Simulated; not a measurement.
Charge transition levels of the Li interstitial in SiC, term by term

Level of theory: DFT PBE, scalar-relativistic, plane waves, PAW. Run with 420 eV cutoff, 3×3×3 k-mesh, Gaussian smearing of 0.01 eV, collinear spin in charge 0 alone.

Host crystal, relaxed:

```
CELL_PARAMETERS angstrom
0.00000 2.18986 2.18986
2.18986 0.00000 2.18986
2.18986 2.18986 0.00000
ATOMIC_POSITIONS crystal
Si 0.25000 0.25000 0.25000
C 0.00000 0.00000 0.00000
```

The Li interstitial was set at (0.500, 0.500, 0.500) of the host cell, in a supercell of 8 sites (84 Å³), relaxed at fixed cell in each charge q. The host's Kohn–Sham gap is 1.37 eV and its static dielectric constant 10.4 (mean). For each charge: the supercell's free energy over the neutral one with q electrons exchanged at the valence band top, F(q) − F(0) + qE_v; the image-charge term; and the term that aligns the potential far from the defect with the host's.

```csv
q,F(q) − F(0) + qE_v (eV),image charge (eV),alignment (eV)
+1,-3.352,0.449,0.456
0,0.000,0.000,0.000
```

**Question.** Add the terms and find the levels between neighbouring charges, ε(q/q′) = [A(q′) − A(q)]/(q − q′), with and without the two corrections.

**Answer.** A(q): -2.447 eV for +1, 0.000 eV for 0.
| level | corrected (eV over E_v) | uncorrected (eV) |
| --- | --- | --- |
| (+1/0) | 2.45 | 3.35 |

As a check, a point charge in a simple cubic cell of this volume has q²αe²/(2εL) = 0.449 q² eV (e² = 14.40 eV Å, α = 2.837, L = 4.38 Å); the shape of the real cell can change it somewhat. The term grows as q², so it pushes donor levels down and acceptor levels up. The program doubts the alignment for q = +1, so levels beside it are uncertain by about that term.

**Question.** Which of these charges is lowest with the Fermi level at the valence band top, at mid-gap and at the conduction band bottom?

**Answer.** The line A(q) + qE_F that lies lowest gives the charge: +1 at E_F = 0.00 eV, +1 at E_F = 0.69 eV, +1 at E_F = 1.37 eV. (+1/0) falls outside this Kohn–Sham gap, so the change of charge isn't reached within it; the real gap is usually wider and may hold a localised level, while a level that comes from a carrier in the host's bands only marks the band edge and moves with it. In charge 0 the cell has partly filled levels, from a carrier spread over the host's bands, a defect level that the small cell broadens into a band, or a degenerate defect level that the symmetric start can't split, so the levels beside it are doubtful. In charge 0 the extra carrier may sit in the host's bands, sampled away from their edge; a term of -1.07 eV would put the level beside it at that edge (it also undoes corrections that don't apply to a spread carrier) and isn't included above. Charges beyond those computed could lie lower near the band edges.

**Question.** The neutral defect forms at 4.28 eV with atoms taken from and returned to the elements. What are the formation energies at those three Fermi levels, and what share of sites would hold the defect at 1200 K with E_F at mid-gap, if the host still stood at that temperature?

**Answer.** E_f = E_f(0) + A(q) + qE_F = 1.83, 2.52, 3.20 eV. In the dilute limit the share is exp(−E_f/k_BT) = exp(−2.516/0.1034) = 2.7×10⁻¹¹, leaving out degeneracy and vibrational entropy. This is the Li-rich limit; a poorer supply of Li, or a competing compound of it, raises E_f. The small cell and the narrow Kohn–Sham gap leave errors of tenths of an eV or more, which change the share by orders of magnitude.

Time and hardware: 6 of the runs behind this took 0.42 to 4.3 s of wall time each (median 2 s), on 1 to 4 threads of Arm Neoverse V2 (where recorded). Among them: PBE single point (8 atoms), 0.42 s on 4 threads; PBE relaxation (2 runs, 9 atoms), 1.4 to 4.3 s each on 4 threads. Launch command of the longest: `dft run input.yaml --threads 4 --pin off --max-ram 8192MiB --backend cpu --events-out ev --progress --plain --runs-dir out`. This isn't a like-for-like benchmark. Some machines were shared with other jobs. The program was a development build.
